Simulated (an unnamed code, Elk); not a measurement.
**ZnAu: Fourier components of the all-electron density**

```
Zn Au
1.0
     3.14700    0.00000    0.00000
     0.00000    3.14700    0.00000
     0.00000    0.00000    3.14700
Zn Au
1 1
Direct
  0.50000 0.50000 0.50000
  0.00000 0.00000 0.00000
```

Atom numbers follow the list: Zn1, Au2.

Conventional cell: a = 3.147 Å, b = 3.147 Å, c = 3.147 Å, α = 90.00°, β = 90.00°, γ = 90.00°. Around Zn (atom 1) lie 8 Au at 2.73 Å. Au (atom 2) has 8 Zn at 2.73 Å as nearest neighbours.

The cell is COD entry 1510322, as deposited and not checked against the literature; nothing was relaxed.

No spin–orbit coupling, which matters for the heavy atoms here.

All numbers below come from Elk 11.2.3 with local patches, DFT, PBE, all-electron APW+lo, Dirac cores, scalar-relativistic bands.

Sampling and basis: a Γ-centred 9×9×9 k mesh, Fermi–Dirac smearing of 0.0544 eV, R·Kmax = 8 on the mean sphere radius, lmax = 10, no spin polarisation; the unnamed code's LAPW agrees with Elk's plain run of this crystal in finding no gap (where the two part, Elk's levels and gaps are left out).

|F| is in electrons for the cell listed above (2 atoms), for atoms at rest (no thermal factor, no anomalous dispersion); h k l refer to that cell's reciprocal vectors, one member of each set of equal d and |F|.

| h k l | count | d (Å) | sin θ/λ (1/Å) | F modulus (e) |
| --- | --- | --- | --- | --- |
| 1 0 0 | 6 | 3.1470 | 0.159 | ? |
| 0 1 -1 | 12 | 2.2253 | 0.225 | 88.21 |
| 1 1 -1 | 8 | 1.8169 | 0.275 | 39.69 |
| 2 0 0 | 6 | 1.5735 | 0.318 | 78.00 |
| 1 0 2 | 24 | 1.4074 | 0.355 | 36.71 |
| 1 1 2 | 24 | 1.2848 | 0.389 | ? |
| 0 2 -2 | 12 | 1.1126 | 0.449 | ? |
| 1 2 -2 | 24 | 1.0490 | 0.477 | 33.01 |
| 0 3 0 | 6 | 1.0490 | 0.477 | 33.04 |
| 3 0 -1 | 24 | 0.9952 | 0.502 | 61.34 |
| 3 1 1 | 24 | 0.9489 | 0.527 | 31.71 |
| 2 -2 2 | 8 | 0.9085 | 0.550 | 57.78 |
| 2 3 0 | 24 | 0.8728 | 0.573 | 30.58 |
| 1 -2 -3 | 48 | 0.8411 | 0.594 | 54.80 |
| 0 4 0 | 6 | 0.7867 | 0.636 | 52.27 |
| 2 -2 -3 | 24 | 0.7633 | 0.655 | 28.65 |
| 4 0 1 | 24 | 0.7633 | 0.655 | 28.67 |
| 4 1 -1 | 24 | 0.7418 | 0.674 | 50.02 |
| 3 3 0 | 12 | 0.7418 | 0.674 | 50.00 |
| 3 3 1 | 24 | 0.7220 | 0.693 | 27.80 |

Fill in the row 1 1 2.

|F| = 70.99 e.

Fill in the row 1 0 0.

|F| = 44.79 e.

Fill in the row 0 2 -2.

|F| = 65.62 e.

What is F(000)?

The number of electrons in the cell, 109.

Wall-clock with 2 atoms in the input: unnamed code, 45 s, on one thread (processor not recorded). The unnamed code was a development build.
